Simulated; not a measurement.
# Ge: relaxing cell and atoms

Aim: for Ge, one run (relaxing cell and atoms).

Program: an electronic-structure code. Level of theory: DFT LDA, scalar-relativistic, plane waves, PAW. These are calculated values, not measurements.

**Measured values to compare with.**

The values are for bulk germanium in the cubic diamond structure (Fd-3m); all but the Raman line are taken from reference works and serve as general guides rather than fine tests. The room-temperature lattice constant is 0.5658 nm [5] and the density at 298 K is 5.3234 g/cm³ [6]; the two agree to within 0.1%. At room temperature the linear thermal expansion coefficient is 5.8 × 10⁻⁶ /K and the specific heat is 0.31 J/(g K) [7]. The room-temperature elastic constants are C11 = 1.289, C12 = 0.483 and C44 = 0.671, in units of 10¹² dyn/cm² [3]. Coherent inelastic neutron scattering at room temperature puts the zone-centre optical phonon at 9.02 ± 0.02 THz [1]. Micro-Raman scattering with 488 nm excitation gives 301 cm⁻¹ for the same mode in a bulk reference sample [8], which agrees within the neutron uncertainty. At X the neutron frequencies are 2.38 ± 0.02 THz (TA), 7.14 ± 0.02 THz (the degenerate LA/LO mode) and 8.17 ± 0.03 THz (TO) [1]. At L they are 1.87 ± 0.02 THz (TA), 6.63 ± 0.04 THz (LA), 7.27 ± 0.02 THz (the optical mode of L1 symmetry) and 8.55 ± 0.03 THz (TO) [1].

The fundamental gap is indirect, from Γ8 to L6, and magnetotransmission at 1.5 K gives 0.744 ± 0.001 eV [4]. The 1S indirect exciton, measured at 2.1 and 5.1 K, lies at 0.74046 ± 0.00003 eV [4], lower by the exciton binding energy of roughly 4 meV, so it is not itself the band gap. The direct gap at Γ, from magnetoabsorption, is 0.898 ± 0.001 eV at 1.5 K and 0.805 ± 0.001 eV at 293 K [4], a fall of 0.093 eV on warming. Electroreflectance at 10 K gives a valence-band spin-orbit splitting of 0.297 eV [4]. A static calculation without spin-orbit coupling misses the rise of the valence-band top by a third of this splitting, about 0.1 eV, as well as the zero-point lowering of the gaps, and both omissions make its gaps larger. The pressure coefficients are 5 × 10⁻⁶ eV cm²/kgf for the indirect gap and 12 × 10⁻⁶ eV cm²/kgf for the direct gap [9], or about 0.05 and 0.12 eV/GPa. The static dielectric constant at room temperature is 16.0 [7].

Cyclotron and magnetophonon resonance over 30–100 K give electron masses at the L minimum of 0.0807 ± 0.0008 m0 (transverse) and 1.57 ± 0.03 m0 (longitudinal) [2]. At 30 K the electron mass at Γ is 0.0380 ± 0.0005 m0 from piezomagnetoreflectance, and the split-off hole mass is 0.095 ± 0.007 m0 from piezomagnetoabsorption [2]. Cyclotron resonance at 4 K, with the field along [100], [110] and [111] in turn, gives heavy-hole masses of 0.284 ± 0.001, 0.352 ± 0.004 and 0.376 ± 0.001 m0, and light-hole masses of 0.0438 ± 0.0003, 0.0430 ± 0.0003 and 0.0426 ± 0.0002 m0 [2]. These hole masses describe orbits around the field direction, not the band curvature along it.

Sources

[1] a printed reference work, on heat capacities and phonon frequencies of group IV semiconductors
[2] a printed reference work, on effective masses and transport in group IV semiconductors
[3] a printed reference work, on silicon and semiconductor properties for mechanical sensors
[4] a printed reference work, on band gaps and excitons of Group IV semiconductors
[5] a printed reference work, on introduction to compound semiconductors and their properties
[6] a printed reference work, on unit conversions and silicon and germanium properties
[7] a printed reference work, on semiconductor property tables for germanium, silicon, gallium arsenide
[8] "Defect-free high Sn-content GeSn on insulator grown by rapid melting growth" (2016, doi:10.1038/srep38386)
[9] a printed reference work, on pressure dependence of semiconductor energy gaps

The values used for the comparison:

“Highly heterogeneous epitaxy of flexoelectric BaTiO3-δ membrane on Ge”, 2022, pmc:9151678 quotes, for a bulk crystal of Ge: lattice constant a 5.658 Å.

The results are compared with them further down.

## 1. The starting structure

Symmetry: Fd-3m, No. 227, cubic system. The conventional cell has a = 5.658 Å, b = 5.658 Å, c = 5.658 Å, α = 90.00°, β = 90.00°, γ = 90.00°. Around Ge (site symmetry -43m) lie 4 Ge at 2.45 Å.

Coordinates:

```cif
data_structure
_symmetry_space_group_name_H-M 'Fd-3m:1'
_symmetry_Int_Tables_number 227
_cell_length_a 5.6580
_cell_length_b 5.6580
_cell_length_c 5.6580
_cell_angle_alpha 90.000
_cell_angle_beta 90.000
_cell_angle_gamma 90.000
_cell_volume 181.13
loop_
_atom_site_label
_atom_site_type_symbol
_atom_site_symmetry_multiplicity
_atom_site_Wyckoff_symbol
_atom_site_fract_x
_atom_site_fract_y
_atom_site_fract_z
_atom_site_occupancy
Ge1 Ge 8 b 0.00000 0.00000 0.50000 1
```

## 2. Relaxing cell and atoms: Ge, no spin

File input.yaml:

```yaml
crystal:
  lattice:
    - [0.0, 2.829, 2.829]
    - [2.829, 0.0, 2.829]
    - [2.829, 2.829, 0.0]
  atoms:
    - { symbol: Ge, position: [0.0, 0.0, 0.0] }
    - { symbol: Ge, position: [0.25, 0.25, 0.25] }
scf:
  occupations: { method: gaussian, width: 0.05 }
output:
  forces: true
  stress: true
  eigenvalues: true
  write_density: true
  write_potential: true
  elf: true
  volumetric_format: npy
hamiltonian:
  xc: lda
kpoints:
  mp_grid: { grid: [8, 8, 8] }
relax:
  f_tol: 0.003
  cell: { stress_tol: 0.03 }
```

Launch:

```bash
dft run input.yaml --threads 4 --pin off --max-ram 8192MiB --backend cpu --events-out ev --progress --plain --runs-dir out
```

What it wrote:

```text
Warning: RAYON_NUM_THREADS=4 ignored (pool sized by the plan → 4); use --threads N
Engine: dft, x86_64-unknown-linux-gnu
Pseudopotentials: kind: paw
Pseudopotential: Ge, paw, valence charge 14, recommended cutoff 420 eV (normal), Ge.paw
Functional definition: SPW92
  exchange = slater_x
  correlation = pw_c
Crystal: 2 atoms, lattice volume = 45.282 Å³
Basis set: ecut = 420 eV, 893 PW (Γ)
Bands: 18, of which v1, the nominal top of the filled ones, is band 14 counted from 1 (13 counted from 0)
Symmetry: 48 space group operations
Space group: Fd-3m (ITA 227), of the structure as read, at distance tolerance 3.6e-5 Å
k-points: 29 of 512
Non-local potential: Ge, projectors of the file, l = 0: 2, l = 1: 2, l = 2: 3, l = 3: 1
PAW form: soft (Blöchl's): semilocal exchange-correlation on the pseudo side does not see the compensation charge
PAW frozen core: Ge, regenerated for the run's functional, and the local potential with it (the file was generated under x = pbe(κ = 0.804, μ = 0.2195149727645171), c = pbe(β = 0.06672455060314922))
PAW one-centre angular grid: Ge, 590 points (default); XC on 64 Gauss nodes
Initial density: superposition of atomic densities (neutral atoms: chi_scale 0, normalization atom), corrected by the library's trained network
Initial wavefunctions: pseudopotential atomic-orbital guess
Functional: x = slater, c = lda
SCF iter   1: F=—  HF=-8431.426901 eV  |F-HF|=—  |Δ(HF+E_count)|=         —  Δρ=4.85e-3  dr2=4.29e-3  ethr=1.77e-3  ⟨swp⟩=5.9  Hψ=2478  notcnv=0
preconditioner: auto → Kerker (q_TF=auto, 2.518 Å⁻¹)  [metal: Δε(μ)=0.042 eV  Ē_g=23.462 eV  σ=0.050 eV  W_gap=0.39  n_scr=14 (ndim 8)  ℏωp=29.2 eV  f_vac=0.080  D(μ)=0.22/eV (n_scr^D=0)]
SCF iter   2: F=—  HF=-8431.425005 eV  |F-HF|=—  |Δ(HF+E_count)|=   1.90e-3  Δρ=2.98e-3  dr2=1.69e-3  ethr=1.53e-5  ⟨swp⟩=1.2  Hψ=767  notcnv=0
SCF iter   3: F=—  HF=-8431.424906 eV  |F-HF|=—  |Δ(HF+E_count)|=   9.83e-5  Δρ=6.18e-4  dr2=1.07e-4  ethr=6.03e-6  ⟨swp⟩=2.0  Hψ=812  notcnv=0
SCF iter   4: F=—  HF=-8431.424913 eV  |F-HF|=—  |Δ(HF+E_count)|=   6.80e-6  Δρ=3.86e-4  dr2=3.86e-5  ethr=3.83e-7  ⟨swp⟩=2.0  Hψ=930  notcnv=0
SCF iter   5: F=—  HF=-8431.424846 eV  |F-HF|=—  |Δ(HF+E_count)|=   6.72e-5  Δρ=1.52e-4  dr2=9.11e-6  ethr=1.38e-7  ⟨swp⟩=2.0  Hψ=929  notcnv=0
SCF iter   6: F=—  HF=-8431.424848 eV  |F-HF|=—  |Δ(HF+E_count)|=   2.23e-6  Δρ=7.89e-5  dr2=1.76e-6  ethr=3.25e-8  ⟨swp⟩=2.0  Hψ=891  notcnv=0
SCF iter   7: F=—  HF=-8431.424847 eV  |F-HF|=—  |Δ(HF+E_count)|=   1.07e-6  Δρ=3.08e-5  dr2=2.52e-7  ethr=6.27e-9  ⟨swp⟩=2.0  Hψ=906  notcnv=0
SCF iter   8: F=-8431.424847 eV  HF=-8431.424847 eV  |F-HF|=1.27e-8  |Δ(HF+E_count)|=   2.62e-7  Δρ=4.65e-6  dr2=5.13e-9  ethr=3.57e-10  ⟨swp⟩=7.1  Hψ=3140  notcnv=0
SCF 1 converged in 8 iterations: F = -8431.424847 eV  dr2 = 5.13e-9
relax step   1: F+E_penalty+E_count = -8431.42484695 eV  Δ(F+E_penalty+E_count) = +0.000e0 eV  max|allowed force component| = 1.388e-17 eV/Å  Δτ_max = 0.0000 Å  P = -1.301 GPa  Ω = 45.282 Å³  (8 SCF iters, dr2 threshold 1.00e-7 eV, accepted)
Crystal: 2 atoms, lattice volume = 44.589 Å³
Initial density: handed on by an earlier stage of this run
Initial wavefunctions: those handed on with the density
iter 1 solved again at ethr=1.18e-6 eV; its pass at ethr=3.10e-3 eV (dr2=3.31e-4 eV) is discarded
SCF iter   1: F=—  HF=-8431.428453 eV  |F-HF|=—  |Δ(HF+E_count)|=         —  Δρ=7.67e-4  dr2=3.32e-4  ethr=1.18e-6  ⟨swp⟩=2.0  Hψ=2900  notcnv=0
preconditioner: auto → none  [insulator: Δε(μ)=0.094 eV  Ē_g=23.540 eV  σ=0.050 eV  W_gap=0.65  n_scr=14 (ndim 8)  ℏωp=29.4 eV  f_vac=0.047  D(μ)=0.14/eV (n_scr^D=0)  ε∞_Penn≈2.6]
SCF iter   2: F=—  HF=-8431.428378 eV  |F-HF|=—  |Δ(HF+E_count)|=   7.53e-5  Δρ=3.32e-4  dr2=5.03e-5  ethr=1.18e-6  ⟨swp⟩=1.3  Hψ=534  notcnv=0
SCF iter   3: F=—  HF=-8431.428370 eV  |F-HF|=—  |Δ(HF+E_count)|=   8.16e-6  Δρ=6.92e-5  dr2=6.20e-7  ethr=1.80e-7  ⟨swp⟩=2.0  Hψ=639  notcnv=0
SCF iter   4: F=-8431.428369 eV  HF=-8431.428370 eV  |F-HF|=4.96e-8  |Δ(HF+E_count)|=   2.22e-7  Δρ=1.88e-5  dr2=8.87e-8  ethr=7.14e-10  ⟨swp⟩=8.2  Hψ=3608  notcnv=0
SCF 2 converged in 4 iterations: F = -8431.428369 eV  dr2 = 8.87e-8
relax step   2: F+E_penalty+E_count = -8431.42836949 eV  Δ(F+E_penalty+E_count) = -3.523e-3 eV  max|allowed force component| = 4.163e-17 eV/Å  Δτ_max = 0.0000 Å  P = -0.260 GPa  Ω = 44.589 Å³  energy of the carried Pulay correction = +1.110e-4 eV  (4 SCF iters, dr2 threshold 2.00e-7 eV, accepted)
Crystal: 2 atoms, lattice volume = 44.420 Å³
iter 1 solved again at ethr=8.43e-8 eV; its pass at ethr=3.10e-3 eV (dr2=2.36e-5 eV) is discarded
SCF iter   1: F=—  HF=-8431.428539 eV  |F-HF|=—  |Δ(HF+E_count)|=         —  Δρ=2.03e-4  dr2=2.03e-5  ethr=8.43e-8  ⟨swp⟩=2.0  Hψ=2839  notcnv=0
preconditioner: auto → none  [insulator: Δε(μ)=0.103 eV  Ē_g=23.554 eV  σ=0.050 eV  W_gap=0.70  n_scr=14 (ndim 8)  ℏωp=29.5 eV  f_vac=0.052  D(μ)=0.15/eV (n_scr^D=0)  ε∞_Penn≈2.6]
SCF iter   2: F=—  HF=-8431.428536 eV  |F-HF|=—  |Δ(HF+E_count)|=   3.65e-6  Δρ=9.25e-5  dr2=3.39e-6  ethr=7.25e-8  ⟨swp⟩=1.0  Hψ=523  notcnv=0
SCF iter   3: F=-8431.428535 eV  HF=-8431.428535 eV  |F-HF|=9.43e-9  |Δ(HF+E_count)|=   1.71e-7  Δρ=1.51e-5  dr2=3.07e-8  ethr=6.02e-10  ⟨swp⟩=6.0  Hψ=3085  notcnv=0
SCF 3 converged in 3 iterations: F = -8431.428535 eV  dr2 = 3.07e-8
relax step   3: F+E_penalty+E_count = -8431.42853539 eV  Δ(F+E_penalty+E_count) = -1.659e-4 eV  max|allowed force component| = 1.272e-17 eV/Å  Δτ_max = 0.0000 Å  P = -0.003 GPa  Ω = 44.420 Å³  energy of the carried Pulay correction = +1.384e-4 eV  (3 SCF iters, dr2 threshold 1.69e-7 eV, accepted)
Initial wavefunctions: pseudopotential atomic-orbital guess (no wavefunctions were taken with the density)
iter 1 solved again at ethr=2.64e-7 eV; its pass at ethr=3.10e-3 eV (dr2=7.41e-5 eV) is discarded
SCF iter   1: F=—  HF=-8431.428377 eV  |F-HF|=—  |Δ(HF+E_count)|=         —  Δρ=1.77e-5  dr2=3.63e-8  ethr=2.64e-7  ⟨swp⟩=2.4  Hψ=3607  notcnv=0
eigensolver tolerance schedule: the retry pair's looser diagonalisation over-reported the residual by 2037.79 of it (diagonalisation noise at 0.21 of the residual, at the tolerance the schedule requests for it); recorded, not acted on — ethr = c·dr2/N_el stays at c = 1.0e-1
preconditioner: auto → none  [insulator: Δε(μ)=0.103 eV  Ē_g=23.554 eV  σ=0.050 eV  W_gap=0.70  n_scr=14 (ndim 8)  ℏωp=29.5 eV  f_vac=0.053  D(μ)=0.15/eV (n_scr^D=0)  ε∞_Penn≈2.6]
SCF iter   2: F=—  HF=-8431.428375 eV  |F-HF|=—  |Δ(HF+E_count)|=   1.55e-6  Δρ=9.67e-6  dr2=2.23e-8  ethr=1.30e-10  ⟨swp⟩=2.0  Hψ=929  notcnv=0
SCF iter   3: F=—  HF=-8431.428375 eV  |F-HF|=—  |Δ(HF+E_count)|=   2.98e-9  Δρ=3.00e-6  dr2=1.42e-9  ethr=7.96e-11  ⟨swp⟩=3.0  Hψ=972  notcnv=0
SCF iter   4: F=—  HF=-8431.428375 eV  |F-HF|=—  |Δ(HF+E_count)|=  1.09e-10  Δρ=4.45e-7  dr2=3.94e-11  ethr=5.07e-12  ⟨swp⟩=2.0  Hψ=812  notcnv=0
SCF iter   5: F=-8431.428375 eV  HF=-8431.428375 eV  |F-HF|=3.64e-12  |Δ(HF+E_count)|=  7.28e-12  Δρ=4.59e-8  dr2=5.64e-13  ethr=1.00e-12  ⟨swp⟩=5.0  Hψ=1974  notcnv=0
SCF 4 converged in 5 iterations: F = -8431.428375 eV  dr2 = 5.64e-13
relax step   4: F+E_penalty+E_count = -8431.42837520 eV  Δ(F+E_penalty+E_count) = +1.602e-4 eV  max|allowed force component| = 6.823e-17 eV/Å  Δτ_max = 0.0000 Å  P = -0.001 GPa  Ω = 44.420 Å³  stress off target by 7.18e-4 GPa  SCF on the basis re-selected at this cell (its energy is not comparable with the rows above)  (5 SCF iters)
basis re-selected at this cell: Δ(F+E_penalty+E_count) = +1.602e-4 eV, ΔP = +0.002 GPa vs the last step (what re-selecting the basis moved, of the pressure what is left beyond the Pulay correction that the steps carried, after the strain that the cell walked since its last selection, with what the two solves' SCF thresholds leave and, on support functions, any second-order correction that the steps lacked; it is no measure of the basis error at this ecutwfc). This SCF's stress stands 7.18e-4 GPa from its target on what of the cell is left free (relax.cell.stress_tol is 3.00e-2 GPa) and its largest allowed force component is 6.82e-17 eV/Å (relax.f_tol is 3.00e-3 eV/Å): within both
SCF converged after 5 iterations
Free energy (F): -8431.428375 eV
Harris-Foulkes:  -8431.428375 eV  (|F-HF|=3.64e-12)
Internal energy: -8431.428185 eV  (E = F + TS)
E sigma→0 (E₀):  -8431.428280 eV
Entropy (-TS):   -0.000190 eV (-0.095 meV/atom)
Fermi energy:    8.537625 eV
--- Per-component energies (eV) ---
  E_band       = -303.591993
  E_kinetic    = 224.609645
  E_local      = -4924.211806  (includes V_loc(G=0)·N_el)
  E_nonlocal   = 843.506744
  E_hartree    = 2158.882874
  E_xc         = -150.864066
  E_vxc        = -130.849872  (∫ρ·V_xc dr)
  E_paw        = -3882.837740  (= ΣΔE_a)
  E_vpaw       = -634.413006  (= ΣTr[D̂ρ^β])
  E_aug_tail   = 0.000603  (compensation charges beyond the density's cutoff)
  E_ewald      = -2704.331093
  E_core_change = 3.816652  (= ΣΔE_core)
  E_smearing   = -0.000190  (= −TS)
  E_closure    = 0.000000  (closes the sum)
  Σ components = -8431.428375   (vs F -8431.428375, Δ=0.00e0)
--- Forces (eV/Å), atoms counted from 1 ---
  atom   1  Ge     0.00000000    -0.00000000    -0.00000000
  atom   2  Ge     0.00000000     0.00000000     0.00000000
  max |Σ_I F_I| component: 7.40e-17 eV/Å
--- Stress (GPa, compression-positive) ---
       -0.000718      -0.000000      -0.000000
        0.000000      -0.000718      -0.000000
       -0.000000      -0.000000      -0.000718
  P = ⅓ Tr σ = -0.0007 GPa (-0.007 kbar)
--- Band table (eV; the first three rows and the last of 29) ---
  k-point 0: bands = ["-16.4327", "-16.4327", "-16.4327", "-16.3948", "-16.3948", "-16.1730", "-16.1730", "-16.1730", "-16.1586", "-16.1586", "-4.4467", "8.5026", "8.5183", "8.5183", "8.5183", "11.0529", "11.0529", "11.0529"]
  k-point 1: bands = ["-16.4412", "-16.4412", "-16.4301", "-16.3828", "-16.3828", "-16.1855", "-16.1855", "-16.1761", "-16.1480", "-16.1480", "-4.2532", "6.1144", "8.1742", "8.1742", "9.5152", "11.5102", "11.5102", "11.9883"]
  k-point 2: bands = ["-16.4518", "-16.4518", "-16.4236", "-16.3647", "-16.3647", "-16.1999", "-16.1999", "-16.1838", "-16.1373", "-16.1373", "-3.6914", "3.7171", "7.6159", "7.6159", "9.1228", "12.1457", "12.1457", "14.1305"]
  k-point 28: bands = ["-16.4827", "-16.4827", "-16.3339", "-16.3339", "-16.2822", "-16.2822", "-16.2483", "-16.2483", "-16.1026", "-16.1026", "-0.3928", "-0.3928", "4.5099", "4.5099", "12.8332", "12.8332", "13.1788", "13.1788"]
--- Relaxed structure (3 steps of the walk, 3 accepted, 1 SCFs on fresh bases) ---
  F+E_penalty+E_count = -8431.42837520 eV   max|allowed force component| = 6.823e-17 eV/Å   (the final SCF, on the basis selected at the relaxed cell)
  cell:  # Å, volume = 44.4198 Å³
    - [1.0127051915379985e-33, 2.810921438596427, 2.810921438596427]
    - [2.810921438596427, 7.913749688590963e-34, 2.810921438596427]
    - [2.810921438596427, 2.810921438596427, -3.025377144531754e-35]
  atoms:
    - { symbol: Ge, position: [1.5601235262945968e-35, -6.098664693697062e-35, 7.091470574066354e-36] }
    - { symbol: Ge, position: [0.25000000000000006, 0.25000000000000006, 0.25000000000000006] }
```

Run time: 4.6 s. Hardware: 4 threads of Intel Xeon Platinum 8259CL at 2.50GHz (Skylake/Cascade Lake), shared host; peak memory 0.39 GiB.

Step by step:

```csv
step,energy from step 1 (eV/cell),largest force component (eV/Å),pressure (GPa),volume (Å³)
1,0.0000,0.0000,-1.30,45.28
2,-0.0035,0.0000,-0.26,44.59
3,-0.0037,0.0000,0.00,44.42
4,-0.0035,0.0000,0.00,44.42
```

Step 1 is the start. Step 4 repeats the geometry before it on a plane-wave basis chosen anew for that cell, so its energy need not be comparable with the rows above.

Lengths and angles in the start's conventional setting:

|  | before | after | change |
| --- | --- | --- | --- |
| a (Å) | 5.658 | 5.622 | -0.6 % |
| b (Å) | 5.658 | 5.622 | -0.6 % |
| c (Å) | 5.658 | 5.622 | -0.6 % |
| volume (Å³/atom) | 22.64 | 22.21 | -1.9 % |
| shortest distance (Å) | 2.450 | 2.434 | -0.6 % |
| space group (0.01 Å) | Fd-3m | Fd-3m | same |

Forces and stress were held to the start's 48 operations: a distortion of lower symmetry was not tested.

Axes a, b and c in the maps are those of this run's conventional cell (a, b, c = 5.622, 5.622, 5.622 Å).

Density in a lattice plane of the grid's cell (edges 5.62 and 5.62 Å, at 0.000 of the third edge), which holds Ge.

Values in e/Å³, 12 rows by 12 columns:
```
 7.44  1.75  0.38  0.15  0.07  0.03  0.03  0.03  0.06  0.15  0.38  1.74
 0.50  0.38  0.24  0.15  0.09  0.07  0.05  0.06  0.09  0.15  0.24  0.38
 0.15  0.15  0.15  0.15  0.15  0.15  0.13  0.15  0.15  0.13  0.15  0.15
 0.06  0.06  0.09  0.15  0.24  0.38  0.49  0.38  0.24  0.15  0.09  0.06
 0.03  0.03  0.06  0.15  0.38  1.75  7.44  1.74  0.38  0.15  0.06  0.03
 0.02  0.03  0.06  0.15  0.50  7.44 56.53  7.44  0.49  0.13  0.05  0.03
 0.03  0.03  0.06  0.15  0.38  1.74  7.44  1.75  0.38  0.15  0.07  0.03
 0.05  0.06  0.09  0.15  0.24  0.38  0.50  0.38  0.24  0.15  0.09  0.07
 0.13  0.15  0.15  0.13  0.15  0.15  0.15  0.15  0.15  0.15  0.15  0.15
 0.49  0.38  0.24  0.15  0.09  0.06  0.06  0.06  0.09  0.15  0.24  0.38
 7.44  1.74  0.38  0.15  0.06  0.03  0.03  0.03  0.06  0.15  0.38  1.75
56.53  7.44  0.49  0.13  0.05  0.03  0.02  0.03  0.06  0.15  0.50  7.44
```
Columns run along the first of these edges and rows up along the second, over one cell in 12 and 12 even steps from the bottom left corner. Atoms in the plane (fractional): Ge at (0.00, 0.00), Ge at (0.50, 0.50).

ELF in the same plane.

Values, 12 rows by 12 columns:
```
0.10 0.28 0.47 0.42 0.15 0.05 0.03 0.05 0.15 0.42 0.47 0.28
0.40 0.47 0.57 0.42 0.25 0.15 0.11 0.15 0.25 0.42 0.57 0.47
0.39 0.42 0.42 0.39 0.42 0.42 0.39 0.42 0.42 0.39 0.42 0.42
0.11 0.15 0.25 0.42 0.57 0.47 0.40 0.47 0.57 0.42 0.25 0.15
0.03 0.05 0.15 0.42 0.47 0.28 0.10 0.28 0.47 0.42 0.15 0.05
0.01 0.03 0.11 0.39 0.40 0.10 0.28 0.10 0.40 0.39 0.11 0.03
0.03 0.05 0.15 0.42 0.47 0.28 0.10 0.28 0.47 0.42 0.15 0.05
0.11 0.15 0.25 0.42 0.57 0.47 0.40 0.47 0.57 0.42 0.25 0.15
0.39 0.42 0.42 0.39 0.42 0.42 0.39 0.42 0.42 0.39 0.42 0.42
0.40 0.47 0.57 0.42 0.25 0.15 0.11 0.15 0.25 0.42 0.57 0.47
0.10 0.28 0.47 0.42 0.15 0.05 0.03 0.05 0.15 0.42 0.47 0.28
0.28 0.10 0.40 0.39 0.11 0.03 0.01 0.03 0.11 0.39 0.40 0.10
```
Columns run along the first of these edges and rows up along the second, over one cell in 12 and 12 even steps from the bottom left corner. Atoms in the plane (fractional): Ge at (0.00, 0.00), Ge at (0.50, 0.50).

Both are smooth fields of the valence electrons: close to the nuclei they are not physical.

The highest ELF values outside the cores: 0.73 on the Ge–Ge line, 1.2 Å from Ge.

## 3. Summary of results

```
step  volume (Å³/atom)  pressure (GPa)  energy (eV)  gap on the mesh (eV)   time
   2             22.21             0.0    -8431.428                  0.00  4.6 s
```

| quantity | value |
| --- | --- |
| relaxed cell, step 2 (conventional) | a = 5.622 Å, b = 5.622 Å, c = 5.622 Å, α = 90.00°, β = 90.00°, γ = 90.00° |

In words: Against the measured lattice constant a of Ge, 5.658 Å (quoted in “Highly heterogeneous epitaxy of flexoelectric BaTiO3-δ membrane on Ge”, 2022, pmc:9151678), the calculated 5.622 Å is off by -0.6 %. 2 values of this kind are on record in papers (5.6578 to 5.658 Å); this one was drawn at random among those near their median. That is the cell relaxed with LDA, without thermal expansion or zero-point motion. Ge is measured to have a gap, so the metal found with LDA is a failure of that level.
